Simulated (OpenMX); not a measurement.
KCl (Sylvite): equation of state with PBE

The system is KCl (Sylvite).

```
K Cl
1.0
     0.00000    3.14647    3.14647
     3.14647    0.00000    3.14647
     3.14647    3.14647    0.00000
K Cl
1 1
Direct
  0.00000 0.00000 0.00000
  0.50000 0.50000 0.50000
```

- Program: OpenMX 3.8.5
- Task: equation of state
- Functional: PBE
- Potentials or basis: OpenMX 2013 PBE set, K10.0-s3p2, Cl7.0-s2p2d1, fixed grid of 36 × 36 × 36 points
- k mesh: 7 × 7 × 7
- Occupations: fermi-dirac, width 0.05 eV
- Spin: no spin polarisation
- Mixing scheme: rmm-diisk
- SCF threshold: 1e-08 Ha
- Solver: band
- Grid points, held for all volumes: 36 × 36 × 36

The equilibrium volume is 34.00 Å³/atom (rough: see the caveat). The bulk modulus is 16.7 GPa (rough).

Energy against volume, from the lowest point:
```tsv
volume (Å³/atom)	energy (meV/atom)
29.282	43.53
29.905	31.12
30.528	21.01
31.151	13.09
31.774	7.11
32.397	2.68
33.020	0.00
```

Caveat: the minimum lies near or beyond the end of the volumes run; volumes in these bases differ from converged ones by about 1 %, for some elements by several; the basis of atomic orbitals isn't converged, which shifts pressures, moduli and gaps.
